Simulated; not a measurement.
Input file:

```yaml
crystal:
  lattice:
    - [3.883180951, 0.0, 0.0]
    - [-1.9415904755, 3.3629333511, 0.0]
    - [0.0, 0.0, 4.551793172]
  atoms:
    - { symbol: Ca, position: [0.0, 0.0, 0.0] }
    - { symbol: Zn, position: [0.66666667, 0.33333333, 0.5] }
basis:
  ecutwfc: 420
kpoints:
  mp_grid: { grid: [12, 12, 10] }
hamiltonian:
  xc: pbesol
scf:
  occupations: { method: gaussian, width: 0.1 }
output:
  forces: true
  stress: true
  eigenvalues: true
```

Run as
```bash
dft run input.yaml --threads 1 --pin off --max-ram 1331MiB --backend cpu --events-out ev --progress --plain --runs-dir out
```

Level of theory: DFT PBEsol, scalar-relativistic, plane waves, PAW.

From the run's log, abridged:

```
Pseudopotentials: kind: paw
Pseudopotential: Ca, paw, valence charge 10, recommended cutoff 420 eV (normal)
Pseudopotential: Zn, paw, valence charge 12, recommended cutoff 420 eV (normal)
Functional definition: PBEsol
Crystal: 2 atoms, lattice volume = 59.441 Å³
Basis set: ecut = 420 eV, 1167 PW (Γ), exchange–correlation on 54×54×64 points (8 copies of the dense FFT grid, shifted against one another)
Bands: 15, of which v1, the nominal top of the filled ones, is band 11 counted from 1 (10 counted from 0)
Symmetry: 12 space group operations
Space group: P-6m2 (ITA 187), of the structure as read, at distance tolerance 3.9e-5 Å
k-points: 114 of 1440 (time reversal used)
Initial density: superposition of atomic densities (neutral atoms: chi_scale 0, normalization atom), corrected by the library's trained network
Initial wavefunctions: pseudopotential atomic-orbital guess
Functional: x = pbesol(κ = 0.804, μ = 0.12345679), c = pbesol(β = 0.046)
SCF iter   1: F=—  HF=-5074.558956 eV  |F-HF|=—  |Δ(HF+E_count)|=         —  Δρ=2.62e-3  dr2=4.76e-3  ethr=1.77e-3  ⟨swp⟩=6.3  Hψ=10198  notcnv=0
SCF iter   2: F=—  HF=-5074.558097 eV  |F-HF|=—  |Δ(HF+E_count)|=   8.59e-4  Δρ=1.29e-3  dr2=1.31e-3  ethr=2.16e-5  ⟨swp⟩=2.0  Hψ=3307  notcnv=0
SCF iter   3: F=—  HF=-5074.557793 eV  |F-HF|=—  |Δ(HF+E_count)|=   3.04e-4  Δρ=7.35e-4  dr2=3.24e-4  ethr=5.96e-6  ⟨swp⟩=2.0  Hψ=2752  notcnv=0
SCF iter   4: F=—  HF=-5074.557684 eV  |F-HF|=—  |Δ(HF+E_count)|=   1.10e-4  Δρ=2.78e-4  dr2=3.67e-5  ethr=1.47e-6  ⟨swp⟩=2.0  Hψ=2504  notcnv=0
SCF iter   5: F=—  HF=-5074.557674 eV  |F-HF|=—  |Δ(HF+E_count)|=   9.29e-6  Δρ=9.15e-5  dr2=2.18e-6  ethr=1.67e-7  ⟨swp⟩=2.0  Hψ=2496  notcnv=0
SCF iter   6: F=-5074.557675 eV  HF=-5074.557675 eV  |F-HF|=3.16e-8  |Δ(HF+E_count)|=   9.65e-7  Δρ=1.02e-5  dr2=7.27e-8  ethr=4.55e-10  ⟨swp⟩=3.5  Hψ=7359  notcnv=0
SCF 1 converged in 6 iterations: F = -5074.557675 eV  dr2 = 7.27e-8
SCF converged after 6 iterations
Free energy (F): -5074.557675 eV
Harris-Foulkes:  -5074.557675 eV  (|F-HF|=3.16e-8)
Internal energy: -5074.551960 eV  (E = F + TS)
E sigma→0 (E₀):  -5074.554818 eV
Entropy (-TS):   -0.005715 eV (-2.858 meV/atom)
Fermi energy:    5.768198 eV
--- Per-component energies (eV) ---
  E_band       = -169.402270
  E_kinetic    = 405.833329
  E_local      = -2720.615458  (includes V_loc(G=0)·N_el)
  E_nonlocal   = 676.545589
  E_hartree    = 1072.329764
  E_xc         = -269.537996
  E_vxc        = -220.022512  (∫ρ·V_xc dr)
  E_paw        = -2624.491175  (= ΣΔE_a)
  E_vpaw       = -455.797015  (= ΣTr[D̂ρ^β])
  E_aug_tail   = -0.000362  (compensation charges beyond the density's cutoff)
  E_ewald      = -1615.531799
  E_core_change = 0.916149  (= ΣΔE_core)
  E_smearing   = -0.005715  (= −TS)
--- Forces (eV/Å), atoms counted from 1 ---
  atom   1  Ca     0.00000000     0.00000000     0.00000000
  atom   2  Zn     0.00000000     0.00000000     0.00000000
--- Stress (GPa, compression-positive) ---
       -1.976896       0.000000       0.000000
        0.000000      -1.976896       0.000000
        0.000000       0.000000      -3.862234
  P = ⅓ Tr σ = -2.6053 GPa (-26.053 kbar)
--- Band table (eV; the first three rows and the last of 114) ---
  k-point 0: bands = ["-35.6191", "-16.7074", "-16.6408", "-16.6408", "-1.2228", "-1.1602", "-1.1602", "-1.1489", "-1.1489", "-0.1578", "6.4102", "7.2851", "8.1645", "8.1645", "9.6662"]
  k-point 1: bands = ["-35.6190", "-16.7093", "-16.6407", "-16.6407", "-1.2185", "-1.1615", "-1.1615", "-1.1488", "-1.1488", "-0.0833", "5.8182", "7.7205", "8.1957", "8.1957", "9.6059"]
  k-point 2: bands = ["-35.6189", "-16.7144", "-16.6404", "-16.6404", "-1.2078", "-1.1641", "-1.1641", "-1.1495", "-1.1495", "0.1352", "4.8911", "8.2408", "8.2828", "8.2828", "9.4569"]
  k-point 113: bands = ["-35.6067", "-16.7250", "-16.7222", "-16.7040", "-1.2009", "-1.1903", "-1.1345", "-1.1272", "-1.1209", "3.2267", "5.4634", "5.6089", "6.5406", "7.1331", "9.5722"]
```

Self-consistency was reached.

The PBEsol single point behind this (2 atoms in its input) needed 6.6 s of wall time on one thread (processor not recorded). The program was a development build.
